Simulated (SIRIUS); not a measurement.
# HgF2 under changes of volume

One of the cells (14.453 Å³/atom); the others are scaled copies at fixed shape and fractional positions:

```
Hg F
1.0
     0.00000    2.78834    2.78834
     2.78834    0.00000    2.78834
     2.78834    2.78834    0.00000
Hg F
1 2
Direct
  0.00000 0.00000 0.00000
  0.75000 0.75000 0.75000
  0.25000 0.25000 0.25000
```

- Program: SIRIUS 7.10.0
- Functional: PBEsol
- Potentials or basis: PseudoDojo 0.4.1 PBEsol standard (scalar relativistic)
- Cutoff: 1152 eV
- Density cutoff: 4606 eV
- k mesh: 8 × 8 × 8
- Occupations: fermi-dirac, width 0.05 eV
- Spin: no spin polarisation

```csv
volume (Å³/atom),energy over the lowest point (meV/atom),pressure (GPa)
13.319,14.78,6.8
13.603,5.14,4.1
13.886,0.00,1.7
14.453,1.25,-2.3
14.736,6.77,-3.9
15.019,?,?
```

**Question.** What does the run at 15.019 Å³/atom give?

**Answer.** Energy over the lowest point 15.06 meV/atom; pressure -5.4 GPa.

Worked out: A Birch-Murnaghan fit of order 3 (a polynomial in V^(-2/3)) to the other rows has its minimum at 14.11 Å³/atom with B0 = V·E''(V) = 102 GPa and B' = 4.9. It gives 15.08 meV/atom at 15.019 Å³/atom, against the run's 15.06, and -dE/dV = -5.4 GPa, against -5.4.

Energies are extrapolated to zero smearing.

Cost: 6 timed runs behind this (PBEsol single point; inputs of 3 atoms) took 62 to 67 s of wall time each (median 65 s), on one thread of Arm Neoverse V2. The hosts were shared with other jobs.
